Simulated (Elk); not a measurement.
Bands of BaHCl

```
Ba H Cl
1.0
     4.40800    0.00000    0.00000
     0.00000    4.40800    0.00000
     0.00000    0.00000    7.20200
Ba H Cl
2 2 2
Cartesian
  0.0000 2.2040 1.5484
  2.2040 0.0000 5.6536
  0.0000 0.0000 0.0000
  2.2040 2.2040 0.0000
  0.0000 2.2040 4.6813
  2.2040 0.0000 2.5207
```

Atom numbers follow the list: Ba1, Ba2, H3, H4, Cl5, Cl6.

The geometry is COD entry 9009159, unchecked; take it as a test cell.

Spin–orbit coupling is left out, though it moves levels of the heavy atoms by tenths of an eV or more.

Theory: DFT, PBE, all-electron APW+lo, Dirac cores, scalar-relativistic bands in Elk 11.2.3 with local patches.

The runs use a Γ-centred 5×5×3 k mesh, Fermi–Dirac smearing of 0.0136 eV, R·Kmax = 7.5 on the mean sphere radius, lmax = 10, no spin polarisation; Elk's stock basis has no local orbital for empty d or f shells, so empty levels can lie too high; no run of a second program bears this one out, and levels, gaps and moments can depend on Elk's basis and start.

Points in fractions of the reciprocal vectors of this cell: Γ (0, 0, 0), X (0, 0.5, 0), M (0.5, 0.5, 0), Z (0, 0, 0.5), R (0, 0.5, 0.5), A (0.5, 0.5, 0.5). The path joins them by straight lines in the order Γ–X–M–Γ–Z–R–A–Z–X; legs that retrace an earlier one aren't tabulated. Energies are in eV from the top of the valence band.

Question: Metal or insulator at this level of theory?

Answer: An insulator or semiconductor: gap 3.30 eV, direct at Z (0, 0, 0.5).

Question: Tabulate bands 26 to 31, counted from the lowest band of the run, along the path.

Answer: 
```csv
k (1/Å),point,band 26,band 27,band 28,band 29,band 30,band 31
0.00,Γ,-1.87,-0.85,-0.28,3.89,4.46,4.97
0.14,,-1.92,-0.73,-0.26,4.02,4.49,4.56
0.29,,-1.93,-0.52,-0.23,4.33,4.39,4.63
0.43,,-1.93,-0.38,-0.23,4.43,4.76,4.82
0.57,,-2.00,-0.31,-0.26,4.66,4.90,5.00
0.71,X,-2.15,-0.29,-0.29,4.88,4.88,5.21
0.86,,-2.14,-0.31,-0.31,4.78,4.78,5.33
1.00,,-2.15,-0.35,-0.35,4.64,4.64,5.64
1.14,,-2.14,-0.35,-0.35,4.51,4.51,6.14
1.28,,-2.00,-0.31,-0.31,4.40,4.40,6.70
1.43,M,-1.95,-0.29,-0.29,4.35,4.35,7.01
1.59,,-1.95,-0.36,-0.28,4.36,4.46,6.62
1.76,,-1.95,-0.47,-0.25,4.44,4.54,5.81
1.93,,-1.94,-0.50,-0.22,4.49,4.72,5.04
2.10,,-1.91,-0.54,-0.22,4.52,4.57,4.61
2.27,,-1.88,-0.70,-0.25,4.08,4.53,4.56
2.43,Γ,-1.87,-0.85,-0.28,3.89,4.46,4.97
2.58,,-1.86,-0.58,-0.27,3.68,4.45,5.08
2.72,,-1.86,-0.26,-0.17,3.41,4.37,5.22
2.87,Z,-1.85,-0.25,0.00,3.30,4.30,5.30
3.05,,-1.93,-0.21,-0.01,3.55,4.51,5.09
3.23,,-2.12,-0.15,-0.03,4.23,4.76,5.16
3.40,,-2.11,-0.12,-0.06,4.89,5.01,5.38
3.58,R,-2.23,-0.09,-0.09,4.98,4.98,5.82
3.72,,-2.24,-0.12,-0.12,5.06,5.06,5.78
3.87,,-2.25,-0.18,-0.18,5.28,5.28,5.64
4.01,,-2.10,-0.24,-0.24,5.40,5.40,5.68
4.15,,-1.98,-0.27,-0.27,5.33,5.33,5.96
4.29,A,-1.93,-0.27,-0.27,5.30,5.30,6.09
4.46,,-1.93,-0.27,-0.26,5.32,5.36,5.81
4.63,,-1.93,-0.21,-0.21,5.36,5.53,5.56
4.80,,-1.93,-0.17,-0.10,5.06,5.15,5.47
4.97,,-1.90,-0.17,-0.03,4.14,4.99,5.09
5.13,,-1.87,-0.22,-0.01,3.52,4.51,5.11
5.30,Z,-1.85,-0.25,0.00,3.30,4.30,5.30
5.47,,-1.90,-0.23,-0.06,3.50,4.46,5.08
5.64,,-2.04,-0.21,-0.16,4.02,4.61,4.96
5.80,,-2.00,-0.27,-0.18,4.53,4.77,4.88
5.97,,-2.02,-0.30,-0.24,4.70,4.94,5.00
6.14,X,-2.15,-0.29,-0.29,4.88,4.88,5.21
```

Question: What is the character of the state at the top of the valence band on the path?

Answer: Cl p 28 %, H s 27 %, Ba p 6 % inside the spheres, with 37 % between them (or in higher l).

Question: What is the character of the state at the bottom of the conduction band on the path?

Answer: Ba d 29 %, Cl d 4 % inside the spheres, with 66 % between them (or in higher l).

Time and hardware: the Elk run behind this (6 atoms in its input) took 2.4 min (wall time) on 2 threads (processor not recorded).
